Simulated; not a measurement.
Input of a run:

Contents of input:

```
crystal:
  lattice:
    - [4.198, 0.0, 0.0]
    - [0.0, 4.198, 0.0]
    - [0.0, 0.0, 4.198]
  atoms:
    - { symbol: Tl, position: [0.0, 0.0, 0.0] }
    - { symbol: I, position: [0.5, 0.5, 0.5] }
hamiltonian:
  xc: hse06
  pseudopotentials: { kind: paw }
kpoints:
  mp_grid: { grid: [4, 4, 4] }
  band_path:
    path:
      - [[0.0, 0.0, 0.0], [0.0, 0.5, 0.0], [0.5, 0.5, 0.0], [0.0, 0.0, 0.0], [0.5, 0.5, 0.5], [0.0, 0.5, 0.0]]
      - [[0.5, 0.5, 0.0], [0.5, 0.5, 0.5]]
    npoints: 4
scf:
  occupations: { method: fermi_dirac, width: 0.05 }
  n_extra_bands: 6
output:
  forces: true
  stress: true
  eigenvalues: true
  fatbands: false
```

**Question.** Predict the pressure.

**Answer.** 1.1 GPa.

**Question.** What does it give for the band gap on the k mesh?

**Answer.** 2.25 eV, indirect (least direct gap 2.59 eV).

**Question.** What does it give for the band gap along the path?

**Answer.** 2.25 eV, indirect (least direct gap 2.59 eV).

Levels at the corners of the path, in eV from the valence-band top:
```
point  band 11  band 12  band 13  band 14  band 15  band 16  band 17  band 18  band 19  band 20
    Γ   -11.59    -4.59    -1.16    -1.16    -1.16     6.54     6.54     7.50     7.50     7.50
    X   -11.59    -6.02    -0.51    -0.51     0.00     2.59     5.56     5.56     7.54     9.76
    M   -11.32    -4.30    -3.12    -3.12    -0.34     5.63     5.63     7.04     7.74     9.50
    Γ   -11.59    -4.59    -1.16    -1.16    -1.16     6.54     6.54     7.50     7.50     7.50
    R   -11.55    -3.46    -2.04    -2.04    -2.04     2.25     2.25     2.25    13.89    13.89
    X   -11.59    -6.02    -0.51    -0.51     0.00     2.59     5.56     5.56     7.54     9.76
    M   -11.32    -4.30    -3.12    -3.12    -0.34     5.63     5.63     7.04     7.74     9.50
    R   -11.55    -3.46    -2.04    -2.04    -2.04     2.25     2.25     2.25    13.89    13.89
```

Caveat: spin-orbit coupling is left out, which as a rule narrows the gap of such compounds by several tenths of an eV; the PAW data sets come from PBE, with cores solved anew for the run's functional, which leaves a small shift of forces and pressure; the thresholds are loose for stress.

Timing: a run of the HSE06 band structure behind this (2 atoms in its input) took 20 s on one NVIDIA H100 GPU, with 2 threads of AMD EPYC 7R13 (Zen 3). The host was shared, and the program was a development build.
